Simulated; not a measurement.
## ZrPt3: convergence with scf exx energy threshold

The system is ZrPt3.

```xyz
4
Lattice="3.9900 0.0000 0.0000 0.0000 3.9900 0.0000 0.0000 0.0000 3.9900" Properties=species:S:1:pos:R:3 pbc="T T T"
Pt    1.9950    1.9950    0.0000
Pt    1.9950    0.0000    1.9950
Pt    0.0000    1.9950    1.9950
Zr    0.0000    0.0000    0.0000
```

```yaml
Program: an electronic-structure code
Task: convergence study
Functional: HSE06
Potentials_or_basis: built-in PAW
Cutoff: "420 eV (not typed: the program's choice for these potentials)"
k_mesh: 4 × 4 × 4
Occupations: methfessel-paxton, width 0.05 eV
Spin: no spin polarisation
```

These are the settings of the first run; the series varies scf exx energy threshold, with any setting tied to it.

Hardware: 2 threads of Arm Neoverse V2 (shared host).

```csv
scf exx energy threshold,"energy less the tightest run, at zero smearing (meV/atom)",SCF cycles,CPU time (s),peak memory (GiB)
0.01,0.00,16,34,1.1
0.001,0.00,16,34,1.1
0.0001,0.00,16,35,1.1
1e-05,0.00,15,35,1.1
1e-06,0.00,16,35,1.1
1e-07,0.00,21,39,1.1
```

Against the tightest run, the energy stays within 1 meV/atom from 0.01 on. The tightest run that finished is the yardstick and may itself not be fully converged.

Caveat, for the tightest run too: the k mesh is coarse (spacing up to 0.39 Å⁻¹), so the values aren't converged, least of all with exact exchange. The run has no spin-orbit coupling, so splittings on Pt are missing.
